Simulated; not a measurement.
# LaGe3Rh (I4mm): settings compared

One crystal, LaGe3Rh, is run at these levels: PBE+D3(BJ), PBE+D4, PBE; tasks: relaxation of cell and atoms, single point.

Everything below comes from runs of the program. Logs are shortened: lines on timing, memory, paths and dates and some standing lists are left out, and cuts for length are marked.

### Step 1. The structure

It takes space group I4mm (No. 107, tetragonal). The conventional cell has a = 4.432 Å, b = 4.432 Å, c = 10.101 Å, α = 90.00°, β = 90.00°, γ = 90.00°. La (site symmetry 4mm) is surrounded by 12 Ge at 3.23 to 3.46 Å and 5 Rh at 3.43 to 3.53 Å. Rh (site symmetry 4mm) has 5 Ge at 2.41 to 2.45 Å as nearest neighbours. Ge (site symmetry 4mm) has 1 Rh at 2.41 Å and 4 Ge at 2.73 Å as nearest neighbours. Ge (site symmetry 2mm) is surrounded by 2 Rh at 2.45 Å and 2 Ge at 2.73 Å.

The cell is a database's computed one.

### Step 2. Relaxation of cell and atoms, PBE+D3(BJ)

input.yaml reads:

```yaml
crystal:
  lattice:
    - [-2.2160949951, 2.2160949951, 5.0506525313]
    - [2.2160949951, -2.2160949951, 5.0506525313]
    - [2.2160949951, 2.2160949951, -5.0506525313]
  atoms:
    - { symbol: La, position: [0.57868442, 0.57868442, 0.0] }
    - { symbol: Rh, position: [0.23887923, 0.23887923, 0.0] }
    - { symbol: Ge, position: [0.00037862, 0.00037862, 0.0] }
    - { symbol: Ge, position: [0.84192515, 0.34192515, 0.5] }
    - { symbol: Ge, position: [0.34192515, 0.84192515, 0.5] }
hamiltonian:
  xc: pbe
  pseudopotentials: { kind: paw }
  dispersion: d3bj
kpoints:
  mp_grid: { grid: [9, 9, 9] }
scf:
  occupations: { method: fermi_dirac, width: 0.05 }
output:
  forces: true
  stress: true
relax:
  f_tol: 0.01
  max_steps: 40
  cell: { stress_tol: 0.05 }
```

Potentials or basis: built-in PAW.

Launch:

```bash
> dft run input.yaml --threads 2 --pin off --max-ram 5632MiB --backend cpu --events-out ev --progress --plain --runs-dir out
```

What it wrote:

```text
Warning: RAYON_NUM_THREADS=2 ignored (pool sized by the plan → 2); use --threads N
Engine: dft, x86_64-unknown-linux-gnu
Pseudopotentials: kind: paw
Pseudopotential: La, paw, valence charge 11, recommended cutoff 420 eV (normal), La.paw
Pseudopotential: Rh, paw, valence charge 17, recommended cutoff 420 eV (normal), Rh.paw
Pseudopotential: Ge, paw, valence charge 14, recommended cutoff 420 eV (normal), Ge.paw
Functional definition: PBE
  parameter kappa = 0.804
  parameter beta = 0.06672455060314922
  exchange = pbe_x(kappa = kappa, mu = beta*pi^2/3)
  correlation = pbe_c(beta = beta)
Crystal: 5 atoms, lattice volume = 99.217 Å³
Basis set: ecut = 420 eV, 1961 PW (Γ), exchange–correlation on 80×80×80 points (8 copies of the dense FFT grid, shifted against one another)
Bands: 42, of which v1, the nominal top of the filled ones, is band 35 counted from 1 (34 counted from 0)
Symmetry: 8 space group operations
Space group: I4mm (ITA 107), of the structure as read, at distance tolerance 4.6e-5 Å
k-points: 75 of 729 (time reversal used)
Non-local potential: La, projectors of the file, l = 0: 3, l = 1: 2, l = 2: 2, l = 3: 3
Non-local potential: Rh, projectors of the file, l = 0: 3, l = 1: 2, l = 2: 2, l = 3: 1
Non-local potential: Ge, projectors of the file, l = 0: 2, l = 1: 2, l = 2: 3, l = 3: 1
PAW form: soft (Blöchl's): semilocal exchange-correlation on the pseudo side does not see the compensation charge
PAW one-centre angular grid: La, 590 points (default); XC on 64 Gauss nodes
PAW one-centre angular grid: Rh, 590 points (default); XC on 64 Gauss nodes
PAW one-centre angular grid: Ge, 590 points (default); XC on 64 Gauss nodes
Initial density: superposition of atomic densities (neutral atoms: chi_scale 0, normalization atom), corrected by the library's trained network
Initial wavefunctions: pseudopotential atomic-orbital guess
Functional: x = pbe(κ = 0.804, μ = 0.2195149727645171), c = pbe(β = 0.06672455060314922)
SCF iter   1: F=—  HF=-25543.904313 eV  |F-HF|=—  |Δ(HF+E_count)|=         —  Δρ=2.99e-3  dr2=7.09e-3  ethr=1.77e-3  ⟨swp⟩=5.7  Hψ=10422  notcnv=0  defer=1
preconditioner: auto → Kerker (q_TF=auto, 2.574 Å⁻¹)  [metal: Δε(μ)=0.081 eV  Ē_g=17.221 eV  σ=0.050 eV  W_gap=0.36  n_scr=32 (ndim 8)  ℏωp=28.9 eV  f_vac=0.000  D(μ)=1.54/eV (n_scr^D=10)]
SCF iter   2: F=—  HF=-25543.905953 eV  |F-HF|=—  |Δ(HF+E_count)|=   1.64e-3  Δρ=1.72e-3  dr2=2.33e-3  ethr=1.01e-5  ⟨swp⟩=2.0  Hψ=6746  notcnv=0  defer=50
SCF iter   3: F=—  HF=-25543.906460 eV  |F-HF|=—  |Δ(HF+E_count)|=   5.07e-4  Δρ=7.65e-4  dr2=9.01e-4  ethr=3.33e-6  ⟨swp⟩=2.0  Hψ=3889  notcnv=0  defer=51
SCF iter   4: F=—  HF=-25543.906392 eV  |F-HF|=—  |Δ(HF+E_count)|=   6.81e-5  Δρ=2.25e-4  dr2=7.53e-5  ethr=1.29e-6  ⟨swp⟩=2.0  Hψ=3803  notcnv=0  defer=51
SCF iter   5: F=—  HF=-25543.906389 eV  |F-HF|=—  |Δ(HF+E_count)|=   3.00e-6  Δρ=1.01e-4  dr2=1.26e-5  ethr=1.08e-7  ⟨swp⟩=2.0  Hψ=4888  notcnv=0  defer=51
SCF iter   6: F=—  HF=-25543.906388 eV  |F-HF|=—  |Δ(HF+E_count)|=   7.80e-7  Δρ=3.95e-5  dr2=2.14e-6  ethr=1.80e-8  ⟨swp⟩=2.0  Hψ=5438  notcnv=0  defer=51
SCF iter   7: F=—  HF=-25543.906388 eV  |F-HF|=—  |Δ(HF+E_count)|=   4.86e-7  Δρ=1.64e-5  dr2=3.40e-7  ethr=3.06e-9  ⟨swp⟩=2.0  Hψ=5393  notcnv=0  defer=51
SCF iter   8: F=-25543.906388 eV  HF=-25543.906388 eV  |F-HF|=9.74e-9  |Δ(HF+E_count)|=   2.37e-8  Δρ=4.70e-6  dr2=2.57e-8  ethr=1.43e-10  ⟨swp⟩=5.0  Hψ=11522  notcnv=0
SCF 1 converged in 8 iterations: F = -25543.906388 eV  dr2 = 2.57e-8
[... 43 lines left out ...]
SCF iter   5: F=—  HF=-25543.915651 eV  |F-HF|=—  |Δ(HF+E_count)|=  2.87e-10  Δρ=5.08e-7  dr2=4.29e-10  ethr=2.41e-12  ⟨swp⟩=3.0  Hψ=5914  notcnv=0
SCF iter   6: F=—  HF=-25543.915651 eV  |F-HF|=—  |Δ(HF+E_count)|=  2.55e-11  Δρ=1.61e-7  dr2=6.54e-11  ethr=1.00e-12  ⟨swp⟩=2.1  Hψ=5415  notcnv=0
SCF iter   7: F=-25543.915651 eV  HF=-25543.915651 eV  |F-HF|=0.00e0  |Δ(HF+E_count)|=  7.28e-12  Δρ=3.87e-8  dr2=3.83e-12  ethr=1.00e-12  ⟨swp⟩=4.1  Hψ=11340  notcnv=0
SCF 5 converged in 7 iterations: F = -25543.915651 eV  dr2 = 3.83e-12
relax step   5: F+E_penalty+E_count = -25543.91565086 eV  Δ(F+E_penalty+E_count) = +4.033e-4 eV  max|allowed force component| = 6.523e-3 eV/Å  Δτ_max = 0.0000 Å  P = +0.004 GPa  Ω = 97.593 Å³  stress off target by 1.00e-2 GPa  SCF on the basis re-selected at this cell (its energy is not comparable with the rows above)  (7 SCF iters)
basis re-selected at this cell: Δ(F+E_penalty+E_count) = +4.033e-4 eV, ΔP = +0.001 GPa vs the last step (what re-selecting the basis moved, of the pressure what is left beyond the Pulay correction that the steps carried, after the strain that the cell walked since its last selection, with what the two solves' SCF thresholds leave and, on support functions, any second-order correction that the steps lacked; it is no measure of the basis error at this ecutwfc). This SCF's stress stands 1.00e-2 GPa from its target on what of the cell is left free (relax.cell.stress_tol is 5.00e-2 GPa) and its largest allowed force component is 6.52e-3 eV/Å (relax.f_tol is 1.00e-2 eV/Å): within both
SCF converged after 7 iterations
Free energy (F): -25543.915651 eV
Harris-Foulkes:  -25543.915651 eV  (|F-HF|=0.00e0)
Internal energy: -25543.902427 eV  (E = F + TS)
E sigma→0 (E₀):  -25543.909039 eV
Entropy (-TS):   -0.013224 eV (-2.645 meV/atom)
Fermi energy:    13.974032 eV
--- Per-component energies (eV) ---
  E_band       = -461.715923
  E_kinetic    = 1105.156032
  E_local      = -9465.141619  (includes V_loc(G=0)·N_el)
  E_nonlocal   = 1704.686504
  E_hartree    = 4044.724314
  E_xc         = -591.508289
  E_vxc        = -624.817523  (∫ρ·V_xc dr)
  E_paw        = -15062.080534  (= ΣΔE_a)
  E_vpaw       = -1271.049745  (= ΣTr[D̂ρ^β])
  E_aug_tail   = 0.001793  (compensation charges beyond the density's cutoff)
  E_ewald      = -7277.544299
  E_disp       = -2.196329  (pairwise vdW)
  E_smearing   = -0.013224  (= −TS)
  E_closure    = 0.000000  (closes the sum)
  Σ components = -25543.915651   (vs F -25543.915651, Δ=0.00e0)
--- Forces (eV/Å), atoms counted from 1 ---
  atom   1  La     0.00000000    -0.00000000     0.00099639
  atom   2  Rh     0.00000000     0.00000000    -0.00652232
  atom   3  Ge    -0.00000000    -0.00000000     0.00192591
  atom   4  Ge    -0.00000000     0.00000000     0.00180048
  atom   5  Ge     0.00000000    -0.00000000     0.00180048
  max |Σ_I F_I| component: 9.35e-7 eV/Å
--- Stress (GPa, compression-positive) ---
        0.010013       0.000000      -0.000000
        0.000000       0.010013       0.000000
       -0.000000      -0.000000      -0.008370
  P = ⅓ Tr σ = 0.0039 GPa (0.039 kbar)
--- Relaxed structure (4 steps of the walk, 4 accepted, 1 SCFs on fresh bases) ---
  F+E_penalty+E_count = -25543.91565086 eV   max|allowed force component| = 6.523e-3 eV/Å   (the final SCF, on the basis selected at the relaxed cell)
  cell:  # Å, volume = 97.5933 Å³
    - [-2.203765269355334, 2.203765269355334, 5.023765366736971]
    - [2.203765269355334, -2.203765269355334, 5.023765366736971]
    - [2.203765269355334, 2.203765269355334, -5.023765366736971]
  atoms:
    - { symbol: La, position: [0.580436048936885, 0.580436048936885, -1.2165375954423521e-18] }
    - { symbol: Rh, position: [0.23778105082322284, 0.23778105082322284, -1.3023798438932989e-18] }
    - { symbol: Ge, position: [-0.0008097433606530524, -0.0008097433606530529, -5.234278539175252e-19] }
    - { symbol: Ge, position: [0.8421926068002725, 0.34219260680027247, 0.5] }
    - { symbol: Ge, position: [0.34219260680027247, 0.8421926068002725, 0.5] }
```

It took 46 s on 2 threads of Intel Xeon Platinum 8488C (Sapphire Rapids), shared host; peak memory 0.66 GiB.

Results:

| Property | Result |
| --- | --- |
| Free energy | -25543.9157 eV |
| Relaxed volume | 19.52 Å³/atom |
| Relaxed cell | a = 5.912 Å, b = 5.912 Å, c = 5.912 Å, α = 136.23°, β = 136.23°, γ = 63.63° |
| Space group after relaxing (to 0.05 Å) | I4mm (No. 107) |
| Energy gained by relaxing | 1.9 meV/atom |
| Ionic steps | 5 |
| Pressure after relaxing | 0.0 GPa |
| Largest force after relaxing | 0.007 eV/Å |

Forces on the atoms (eV/Å):
```
La   0.000  0.000  0.001
Rh   0.000  0.000 -0.007
Ge   0.000  0.000  0.002
Ge   0.000  0.000  0.002
Ge   0.000  0.000  0.002
```

The path:
| step | energy change (eV) | largest force (eV/Å) | volume (Å³) |
| --- | --- | --- | --- |
| 1 | 0.0000 | 0.0676 | 99.22 |
| 2 | -0.0082 | 0.0187 | 96.94 |
| 3 | -0.0097 | 0.0133 | 97.61 |
| 4 | -0.0097 | 0.0065 | 97.59 |
| 5 | -0.0093 | 0.0065 | 97.59 |

Final structure:
```yaml
crystal:
  lattice:
    - [-2.20377, 2.20377, 5.02377]
    - [2.20377, -2.20377, 5.02377]
    - [2.20377, 2.20377, -5.02377]
  atoms:
    - { symbol: La, position: [0.58044, 0.58044, 0.00000] }
    - { symbol: Rh, position: [0.23778, 0.23778, 0.00000] }
    - { symbol: Ge, position: [0.99919, 0.99919, 0.00000] }
    - { symbol: Ge, position: [0.84219, 0.34219, 0.50000] }
    - { symbol: Ge, position: [0.34219, 0.84219, 0.50000] }
```

Caveat: the plane-wave basis is chosen anew once the cell has moved, so the energies of steps on either side of that aren't comparable.

[end of part 1 of 2]
